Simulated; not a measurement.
**BPd2: course of a relaxation**

Computed with DFT PBEsol, scalar-relativistic, plane waves, PAW. Settings: 420 eV cutoff, 8×8×12 k-mesh, Gaussian smearing of 0.10 eV, no spin polarisation.

What was changed: shear of c along a, cell held, atoms relaxed: -3.0 %.

Command:

```bash
dft run input.yaml --threads 1 --pin off --max-ram 2560MiB --backend cpu --events-out ev --progress --plain --runs-dir out
```

Input:

```yaml
crystal:
  lattice:
    - [4.7009657491, 0.0, 0.0]
    - [0.0, 5.081486179, 0.0]
    - [-0.093504116, 0.0, 3.1168038669]
  atoms:
    - { symbol: B, position: [0.0, 0.0, 0.0] }
    - { symbol: B, position: [0.5, 0.5, 0.5] }
    - { symbol: Pd, position: [0.2526499192, 0.3446821149, -0.0037900266] }
    - { symbol: Pd, position: [0.7473500808, 0.6553178851, 0.0037900266] }
    - { symbol: Pd, position: [0.7526499192, 0.1553178851, 0.4962099734] }
    - { symbol: Pd, position: [0.2473500808, 0.8446821149, 0.5037900266] }
basis:
  ecutwfc: 420
kpoints:
  mp_grid: { grid: [8, 8, 12] }
hamiltonian:
  xc: pbesol
scf:
  occupations: { method: gaussian, width: 0.1 }
output:
  forces: true
  stress: true
  eigenvalues: true
relax:
  adjacent_minimum: "off"
  f_tol: 0.008
  max_steps: 40
```

F is the free energy.

Steps:

```
step F − F(1) (eV) largest force component (eV/Å)
   1         0.0000                           0.100
   2        -0.0016                           0.055
   3        -0.0023                           0.000
   4        -0.0023                           0.000
```

Relaxed structure:

```cif
data_structure
_symmetry_space_group_name_H-M 'P 1'
_symmetry_Int_Tables_number 1
_cell_length_a 4.7010
_cell_length_b 5.0815
_cell_length_c 3.1182
_cell_angle_alpha 90.000
_cell_angle_beta 91.718
_cell_angle_gamma 90.000
_cell_volume 74.45
loop_
_atom_site_label
_atom_site_type_symbol
_atom_site_fract_x
_atom_site_fract_y
_atom_site_fract_z
_atom_site_occupancy
B1 B 0.00000 0.00000 0.00000 1
B2 B 0.50000 0.50000 0.50000 1
Pd1 Pd 0.25243 0.34492 0.99250 1
Pd2 Pd 0.74757 0.65508 0.00750 1
Pd3 Pd 0.75243 0.15508 0.49250 1
Pd4 Pd 0.24757 0.84492 0.50750 1
```

It takes space group P2_1/c (No. 14, monoclinic). Conventional cell: a = 3.118 Å, b = 5.081 Å, c = 5.563 Å, α = 90.00°, β = 122.36°, γ = 90.00°. B (site symmetry -1) is surrounded by 6 Pd at 2.09 to 2.12 Å. Pd (site symmetry 1) has 3 B at 2.09 to 2.12 Å as nearest neighbours.

The run converged. Time: 3.2 min on 1 thread of Arm Neoverse V1, on a shared host, peak memory 0.75 GiB.